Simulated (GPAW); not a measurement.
Runs of GPAW 26.7.0 on SiO2. It takes space group P6_422 (No. 181, hexagonal). The conventional cell has a = 5.061 Å, b = 5.061 Å, c = 5.541 Å, α = 90.00°, β = 90.00°, γ = 120.00°. Si (site symmetry 222) is surrounded by 4 O at 1.61 Å. O (site symmetry 2) has 2 Si at 1.61 Å as nearest neighbours. The cell comes from a database or a generator and needn't be the stable form of this composition.

```tsv
task	level	potentials or basis	cell	k mesh	cutoff (eV)	maxiter	optimizer	fmax	max steps	target pressure	other keys	gap on the mesh (eV)	pressure (GPa)	relaxed volume (Å³/atom)	largest force (eV/Å)
relaxation of cell and atoms	PBEsol+D3	PAW data sets generated in the run's folder for this functional, pw	relaxed	4 × 4 × 3	800	150	BFGS	0.01 eV/Å	40	-	-	(b)	0.0	13.92	0.01
relaxation of cell and atoms	LDA	the program's PAW data sets (release 1.2.1) made for this functional, pw	relaxed	4 × 4 × 3	800	150	BFGS	0.02 eV/Å	60	-	-	5.44	0.1	13.72	-
single point	PBE	GPAW PAW data sets (gpaw-data 1.2.1), pw	as given	8 × 8 × 6	800	80	-	-	-	-	several, not listed	5.76	(a)	-	0.43
relaxation of cell and atoms	revPBE+D4	the program's PAW data sets (release 1.2.1) made for this functional, pw	relaxed to -1 GPa	4 × 4 × 3	800	150	BFGS	0.02 eV/Å	100	-1 GPa	-	5.59	-1.0	-	-
single point	PBE	GPAW PAW data sets (gpaw-data 1.2.1), pw	as given	4 × 4 × 3	700	100	-	-	-	-	several, not listed	5.76	7.5	-	0.43
```

Alike in all rows: no spin polarisation; smearing fermi-dirac 0.05 eV.

Task: Fill in the values left out.

Result: (a) 8.3; (b) 5.51.

Caveats: an odd mesh through Γ misses points on the zone boundary, where band edges often lie (some runs); the real-space grid changes only in steps as the cell moves (some runs); the cutoff is short for stress and forces, so pressures can be off by a GPa or more (some runs).

Wall time of the runs with 9 atoms in the input: LDA cell relaxation, 4.6 min; PBE single point (2 runs), 61 s to 8.8 min each; PBEsol+D3 cell relaxation, 6.3 min; revPBE+D4 cell relaxation, 10 min. They ran on one thread of Arm Neoverse V1 or Arm Neoverse V2. Each time covers all that its run computed. The hosts were shared with other jobs.
